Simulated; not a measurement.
# SnSe2: the effect of functional

SnSe2:

```
Sn Se
1.0
     3.88574    0.00000    0.00000
    -1.94287    3.36515    0.00000
     0.00000    0.00000    6.25634
Sn Se
1 2
Direct
  0.00000 0.00000 0.00000
  0.66667 0.33333 0.75100
  0.33333 0.66667 0.24900
```

The cell isn't the ideal one: volume scaled by 1.06.

Alike in all runs:

| Item | Value |
| --- | --- |
| Program | unnamed code |
| Task | single point |
| Potentials or basis | all-electron LAPW, scalar-relativistic |
| Cutoff | 227 eV (chosen from the basis error) |
| Basis error allowed | 0.002 eV/atom |
| k mesh | 8 × 8 × 5 |
| Occupations | fermi-dirac, width 0.05 eV |
| Spin | no spin polarisation |

```csv
functional,gap on the mesh (eV),pressure (GPa),largest force (eV/Å)
LDA,0.59,-2.9,0.03
PBEsol,?,?,?
r2SCAN,1.00,-0.6,0.02
```

Q: What does the run with functional PBEsol give?

A: gap on the mesh 0.66 eV; pressure -1.4 GPa; largest force 0.07 eV/Å.

Caveats: spin-orbit coupling is left out, which moves the levels of the heavy elements; an odd mesh through Γ misses points on the zone boundary, where band edges often lie; this functional lacks dispersion, which binds the layers, so the pressure and a relaxed spacing across them are unreliable (some runs).

Wall-clock times with 3 atoms in the input: LDA single point, 12 s; r2SCAN single point, 15 s; PBEsol single point, 16 s. They ran on 2 threads of Arm Neoverse V1. Each time covers all that its run computed. The hosts were shared, and the program was a development build.
